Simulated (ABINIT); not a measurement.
Runs of ABINIT 10.8.3 (patched build) on CsBr. It takes space group Pm-3m (No. 221, cubic). Conventional cell: a = 4.326 Å, b = 4.326 Å, c = 4.326 Å, α = 90.00°, β = 90.00°, γ = 90.00°. Cs (site symmetry m-3m) has 8 Br at 3.75 Å as nearest neighbours. Br (site symmetry m-3m) is surrounded by 8 Cs at 3.75 Å. The cell comes from a database or a generator and needn't be the stable form of this composition.

```tsv
task	level	potentials or basis	cell	cutoff (eV)	fine-grid cutoff	gap on the mesh (eV)	pressure (GPa)
single point	PBEsol	PseudoDojo NC SR PBEsol v0.4.1 standard	as given	680	-	4.23	-0.8
single point	PBEsol	PseudoDojo NC SR PBEsol v0.4.1 standard	atoms moved at random, drawn with an rms of 0.05 Å	680	-	4.23	-0.8
band structure	PBEsol	PseudoDojo NC SR PBEsol v0.4.1 standard	as given	680	-	4.23	-0.8
band structure	LDA	JTH PAW LDA v2.0	as given	707	1306.15 eV	4.01	(b)
band structure	TB-mBJ	JTH PAW LDA v2.0	as given	844	1442.2 eV	6.50	-
band structure	PBE	JTH PAW PBE v2.0	as given	544	1088.46 eV	4.41	(a)
band structure	r2SCAN	JTH PAW PBE v2.0	as given	653	1251.72 eV	5.17	-0.1
```

Alike in all rows: no spin polarisation; k mesh 6 × 6 × 6; smearing fermi-dirac 0.05 eV.

Estimate the missing entries.

(a) 0.5; (b) -2.1.

Caveats: spin-orbit coupling is left out, which moves the levels of the heavy elements; the PAW data sets were made with another functional, which shifts forces and pressure a little (some runs); the constant c of TB-mBJ comes from the pseudo density here, which moves gaps by up to 0.3 eV between sets of potentials (some runs).

A k mesh can miss the band edges, and the runs leave out spin-orbit coupling on Br, Cs.

Wall times with 2 atoms in the input: PBE band structure, 10 s; LDA band structure, 17 s; PBEsol single point (2 runs), 11 to 25 s each; PBEsol band structure, 27 s; r2SCAN band structure, 44 s; TB-mBJ band structure, 2 min. They ran on 4 MPI ranks of Intel Xeon 6975P-C (Granite Rapids). Launch command: `mpirun --bind-to none -np 4 abinit run.abi > log 2>&1`. This isn't a like-for-like benchmark. The hosts were shared with other jobs.
